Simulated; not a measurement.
AlP:

```
P Al
1.0
     0.00000    2.72550    2.72550
     2.72550    0.00000    2.72550
     2.72550    2.72550    0.00000
P Al
1 1
Direct
  0.75000 0.75000 0.75000
  0.00000 0.00000 0.00000
```

| Quantity | Value |
| --- | --- |
| Program | unnamed code |
| Task | single point |
| Functional | PBE |
| Potentials or basis | all-electron LAPW, scalar-relativistic |
| Cutoff | 218 eV (chosen from the basis error) |
| Basis error allowed | 0.001 eV/atom |
| k mesh | 8 × 8 × 8 |
| Occupations | fermi-dirac, width 0.05 eV |
| Spin | no spin polarisation |

On this cell: pressure 2.7 GPa; largest force zero by symmetry; band gap on the k mesh 1.57 eV, indirect (least direct gap 3.34 eV).

The same run follows on a disturbed copy (atoms moved at random, drawn with an rms of 0.05 Å):

```
P Al
1.0
     0.00000    2.72550    2.72550
     2.72550    0.00000    2.72550
     2.72550    2.72550    0.00000
P Al
1 1
Direct
  0.76755 0.74862 0.73092
  0.00388 0.99124 0.99849
```

What changes?

The energy moves by +11.1 meV/atom; pressure 2.8 GPa; largest force 0.698 eV/Å; band gap on the k mesh 1.39 eV, indirect (least direct gap 3.18 eV).

Forces on the atoms (eV/Å):
```
P    0.309  0.162 -0.605
Al  -0.309 -0.162  0.605
```

Stress tensor (GPa, compression positive):
```
 2.88  2.05 -0.51
 2.05  2.92 -1.04
-0.51 -1.04  2.74
```

A k mesh can miss the band edges.

Of two timed runs behind this (PBE single point; inputs of 2 atoms), the shorter took 5 s of wall time and the longer 39 s, on one thread of Arm Neoverse V2. Launch command: `dft run input.yaml --threads 1 --pin off --max-ram 3072MiB --backend cpu --events-out ev --progress --plain --runs-dir out`. The hosts were shared, so the times are rough. The program was a development build.
